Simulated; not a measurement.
Runs of the program on ScCl. It takes space group R-3m (No. 166, trigonal). The conventional cell has a = 3.473 Å, b = 3.473 Å, c = 26.710 Å, α = 90.00°, β = 90.00°, γ = 120.00°. Around Sc (site symmetry 3m) lie 3 Cl at 2.59 Å. Cl (site symmetry 3m) has 3 Sc at 2.59 Å as nearest neighbours.

```csv
level,gap on the mesh (eV),pressure (GPa),relaxed volume (Å³/atom)
PBE,none,0.0,26.03
PBE+D3(BJ)-ATM,none,0.0,23.01
PBE+D3(BJ),none,0.0,(a)
PBE+D4,none,0.0,23.12
```

Alike in all rows: task relaxation of cell and atoms; potentials or basis built-in PAW; no spin polarisation; cell relaxed; k mesh 9 × 9 × 9; cutoff (eV) 420; smearing fermi-dirac 0.05 eV.

Task: Fill in the values left out.

Result: (a) 22.80.

Caveats: the plane-wave basis is chosen anew once the cell has moved, so the energies of steps on either side of that aren't comparable; pairwise dispersion overbinds metals, which lowers pressure and volume (some runs).

A gap of «none» marks a metal or a gap under the smearing width.

Timing: 4 timed runs behind this (inputs of 4 atoms) needed 35 to 54 s of wall time each, on 2 threads of Arm Neoverse V2. For example: PBE+D3(BJ) cell relaxation, 35 s; PBE cell relaxation, 54 s. The times give a sense of scale, and aren't a controlled comparison. The hosts were shared, and the program was a development build.
